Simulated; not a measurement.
# KMgAs: vacancy migration on the As sublattice

Method: DFT PBE, scalar-relativistic, plane waves, PAW. Cutoff 420 eV, Γ-centred 4×4×4 k-points, Gaussian smearing of 0.05 eV. No spin polarisation.

The perfect supercell:

```cif
data_structure
_symmetry_space_group_name_H-M 'P 1'
_symmetry_Int_Tables_number 1
_cell_length_a 9.1594
_cell_length_b 9.1594
_cell_length_c 10.1780
_cell_angle_alpha 116.741
_cell_angle_beta 116.741
_cell_angle_gamma 90.000
_cell_volume 658.69
loop_
_atom_site_label
_atom_site_type_symbol
_atom_site_fract_x
_atom_site_fract_y
_atom_site_fract_z
_atom_site_occupancy
K1 K 0.32205 0.07205 0.64410 1
K2 K 0.32205 0.57205 0.64410 1
K3 K 0.82205 0.07205 0.64410 1
K4 K 0.82205 0.57205 0.64410 1
K5 K 0.92795 0.67795 0.35590 1
K6 K 0.92795 0.17795 0.35590 1
K7 K 0.42795 0.67795 0.35590 1
K8 K 0.42795 0.17795 0.35590 1
Mg1 Mg 0.50000 0.00000 0.00000 1
Mg2 Mg 0.50000 0.50000 0.00000 1
Mg3 Mg 0.00000 0.00000 0.00000 1
Mg4 Mg 0.00000 0.50000 0.00000 1
Mg5 Mg 0.75000 0.75000 0.00000 1
Mg6 Mg 0.75000 0.25000 0.00000 1
Mg7 Mg 0.25000 0.75000 0.00000 1
Mg8 Mg 0.25000 0.25000 0.00000 1
As1 As 0.09577 0.84577 0.19154 1
As2 As 0.09577 0.34577 0.19154 1
As3 As 0.59577 0.84577 0.19154 1
As4 As 0.59577 0.34577 0.19154 1
As5 As 0.15423 0.40423 0.80846 1
As6 As 0.15423 0.90423 0.80846 1
As7 As 0.65423 0.40423 0.80846 1
As8 As 0.65423 0.90423 0.80846 1
```

Atom 17 (As) is removed, leaving a vacancy of charge +3 (uniform background), and atom 21 jumps 4.42 Å into it. The vacancy and the half-way point are each relaxed at fixed cell, keeping their symmetry. The supercell is small, and one in 8 of its As atoms is missing.

Question: How high does the half-way point lie?

Answer: 2.22 eV above the relaxed vacancy, with the jumping atom 0.00 Å off the straight line, where the cell's symmetry pins it, so a bent path, which could be lower, wasn't tried. This is the barrier if that point is a first-order saddle, which wasn't checked.

Cost: 2 runs of about 43 core-minutes in all, on Arm Neoverse V2 (shared hosts).